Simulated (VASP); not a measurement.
Crystal: BaO2.

```
Ba O
1.0
    -1.90080    1.90080    3.38930
     1.90080   -1.90080    3.38930
     1.90080    1.90080   -3.38930
Ba O
1 2
Direct
  0.00000 0.00000 0.00000
  0.60930 0.60930 0.00000
  0.39070 0.39070 0.00000
```

- Program: VASP 6.6.1
- Task: relaxation of cell and atoms
- Functional: rev-vdW-DF2
- Potentials or basis: VASP PAW PBE potentials, release 64 (Ba_sv, O)
- Cutoff: 600 eV
- k mesh: 10 × 10 × 10
- Occupations: fermi-dirac, width 0.05 eV
- Spin: no spin polarisation

At the start: pressure 3.0 GPa; volume 16.33 Å³/atom.

Problem. How do energy, volume and symmetry change on relaxing?

Solution. Over 10 steps the energy falls by 5.6 meV/atom and the volume is 16.85 Å³/atom (+3.2 %); space group I4/mmm (No. 139, to 0.05 Å).

Step by step:
```tsv
step	energy change (eV)	largest force (eV/Å)	pressure (GPa)	volume (Å³)
1	0.0000	0.4076	3.02	48.98
2	0.0108	0.9887	-2.04	51.19
3	-0.0130	0.2453	0.74	49.89
4	-0.0164	0.0130	-0.17	50.66
5	-0.0164	0.0314	-0.10	50.60
6	-0.0167	0.0095	0.06	50.55
7	-0.0167	0.0289	0.11	50.52
8	-0.0167	0.0365	-0.02	50.56
9	-0.0167	0.0059	0.03	50.54
10	-0.0167	0.0047	0.03	50.54
```

Final structure:
```
Ba O
1.0
    -1.91456    1.91456    3.44702
     1.91456   -1.91456    3.44702
     1.91456    1.91456   -3.44702
Ba O
1 2
Direct
  0.00000 0.00000 0.00000
  0.60917 0.60917 0.00000
  0.39083 0.39083 0.00000
```

Caveat: the PAW data sets were made with another functional, which shifts forces and pressure a little.

Time and hardware: the rev-vdW-DF2 cell relaxation behind this (3 atoms in its input) took 8.8 min of wall time on one MPI rank of Intel Xeon 6975P-C (Granite Rapids). Command: `mpirun -np 1 vasp_std > vasp.out`. The host was shared with other jobs.
